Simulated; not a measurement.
**Computed properties of NbRh**

```
Nb Rh
1.0
     4.51000    0.00000    0.00000
     0.00000    2.81300    0.00000
     0.00000    0.00000    4.80800
Nb Rh
2 2
Direct
  0.25000 0.00000 0.18200
  0.75000 0.00000 0.81800
  0.25000 0.50000 0.67200
  0.75000 0.50000 0.32800
```

Atom numbers follow the list: Nb1, Nb2, Rh3, Rh4.

Conventional cell: a = 4.510 Å, b = 2.813 Å, c = 4.808 Å, α = 90.00°, β = 90.00°, γ = 90.00°. Nb (atom 1) is surrounded by 8 Rh at 2.74 to 2.83 Å and 4 Nb at 2.81 to 2.85 Å. Rh (atom 3) is surrounded by 8 Nb at 2.74 to 2.83 Å and 4 Rh at 2.80 to 2.81 Å.

The cell comes from COD entry 1522782, which wasn't checked; take it as a given geometry.

Level of theory: DFT, PBE, all-electron LAPW, scalar-relativistic.

Numerical set-up: a Γ-centred 8×13×8 k mesh, Fermi–Dirac smearing of 0.03 eV, basis error target 0.5 meV/atom, no spin polarisation.

```json
{"Pressure at this cell": "10.05 GPa", "Band gap": "none: bands cross the Fermi level, a metal", "Stress xx, yy, zz (compression positive)": "9.47, 6.86, 13.81 GPa", "Largest force": "0.731 eV/Å on Rh3", "Density of states at the Fermi level (0.2 eV bin)": "4.87 states/eV per cell", "Löwdin charges (with 0.25 e of the cell spilling out of the atomic basis, so their sizes and signs hang on that basis)": "Nb1 0.03, Rh3 0.09 e", "Volume per atom": "15.25 Å³"}
```

The run behind this (4 atoms in its input) needed 2.7 min (wall time) on one thread (processor not recorded). The program was a development build.
